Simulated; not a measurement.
## Gradients around a point defect in TiO2 with Se replacing O

Defect: Se replacing O, neutral cell, 36 atoms; a supercell of TiO2 (rutile type, P4_2/mnm) built from a COD entry, with the ions relaxed around the defect (PBE).

```cif
data_Ti12SeO23
_symmetry_space_group_name_H-M 'Pmm2'
_symmetry_Int_Tables_number 25
_cell_length_a 6.4969
_cell_length_b 8.8770
_cell_length_c 6.4969
_cell_angle_alpha 90.000
_cell_angle_beta 90.000
_cell_angle_gamma 90.000
loop_
_atom_site_label
_atom_site_type_symbol
_atom_site_symmetry_multiplicity
_atom_site_Wyckoff_symbol
_atom_site_fract_x
_atom_site_fract_y
_atom_site_fract_z
Ti1 Ti 1 a 0.0000 0.0000 0.9505
Ti2 Ti 2 g 0.0000 0.3343 0.0099
Ti4 Ti 1 c 0.5000 0.0000 0.5053
Ti5 Ti 2 h 0.5000 0.3338 0.4998
Ti7 Ti 2 g 0.0000 0.1878 0.5394
Ti8 Ti 1 b 0.0000 0.5000 0.4855
Ti10 Ti 2 h 0.5000 0.1680 0.9972
Ti11 Ti 1 d 0.5000 0.5000 0.0017
Se Se 1 a 0.0000 0.0000 0.2876
O14 O 2 g 0.0000 0.3280 0.3080
O16 O 1 c 0.5000 0.0000 0.8059
O17 O 2 h 0.5000 0.3410 0.8071
O19 O 4 i 0.3054 0.1693 0.5168
O20 O 2 f 0.3041 0.5000 0.4919
O22 O 4 i 0.8038 0.1715 0.9711
O23 O 2 f 0.8038 0.5000 0.0156
O25 O 1 a 0.0000 0.0000 0.6707
O26 O 2 g 0.0000 0.3562 0.7045
O28 O 1 c 0.5000 0.0000 0.1981
O29 O 2 h 0.5000 0.3258 0.1980
```

One atom of each set is listed; the run and its k-mesh use a cell of 36 atoms with edges of 6.50, 6.50, 8.88 Å.

All values are calculated (DFT, PBE, plane waves and PAW (field gradients read without the response of the frozen cores, which leaves them typically 4 to 6 % off), scalar-relativistic, 420 eV cutoff, Γ-centred 4×4×3 k-points, Fermi–Dirac smearing 0.01 eV), not measured.

Conventions: |V_zz| ≥ |V_yy| ≥ |V_xx|, η = (V_xx − V_yy)/V_zz, C_Q = eQV_zz/h.

Moments used: Q(47Ti) = 302.0 mb; Q(17O) = -25.58 mb. A dash for C_Q marks nuclei without such a moment.

Question: List the sites by distance from the defect with their parameters.

Answer: The run is not spin-polarised.

```
site  atoms alike  distance (Å)  V_zz (10²¹ V/m²)     η  C_Q (MHz)
  Se            1          0.00             -7.76  0.49          –
 Ti1            1          2.19             -8.59  0.30      -62.7
 Ti7            2          2.34             -6.51  0.07      -47.5
 O25            1          2.49             -2.08  0.08       1.29
 O22            4          2.86              2.51  0.99      -1.55
 O19            4          2.90              2.68  0.96      -1.66
 O14            2          2.91              2.80  0.58      -1.73
 O28            1          3.30              1.55  0.76     -0.962
 Ti2            2          3.47             -2.27  0.44      -16.6
 Ti4            1          3.54             -1.92  0.89      -14.0
Ti10            2          4.04             -3.21  0.00      -23.4
 O26            2          4.16              3.27  0.06      -2.02
 O17            2          5.43              2.62  0.98      -1.62
Ti11            1          5.81             -2.05  0.27      -15.0
```

The nearest sites are listed, then the nearest (where missing) and the farthest of each element: 14 of 20 sites, with |V_zz| up to 3.06 on the others.

In the pure host the sites of O and Ti aren't cubic and carry a gradient already, which isn't given here, so their values aren't the defect's effect alone.

The impurity has 3 Ti at 2.19–2.34 Å.

The defect repeats with the cell of 36 atoms, so it feels its images. O28, Ti4, Ti10, O17 and Ti11 lie about as near to a second image as to the first, so V_zz and η there (zeros too) aren't those beside a lone defect. The relaxation keeps the site symmetry mm2 of the start, so the impurity can move only along its axis; a start off the site could end lower. The cell keeps the host's lattice, and with the defect in it the PBE pressure is 14 GPa. Where η is near 1 the sign of V_zz means little.

Timing: the run behind this (36 atoms in its input) took 5.8 min of wall time on 4 threads of Intel Xeon 6975P-C (Granite Rapids), with a peak memory of 2.5 GiB. Launch command: `dft run input.yaml --threads 4 --pin off --max-ram 8192MiB --backend cpu --events-out ev --progress --plain --runs-dir out`. The machine was shared, and the program was a development build.
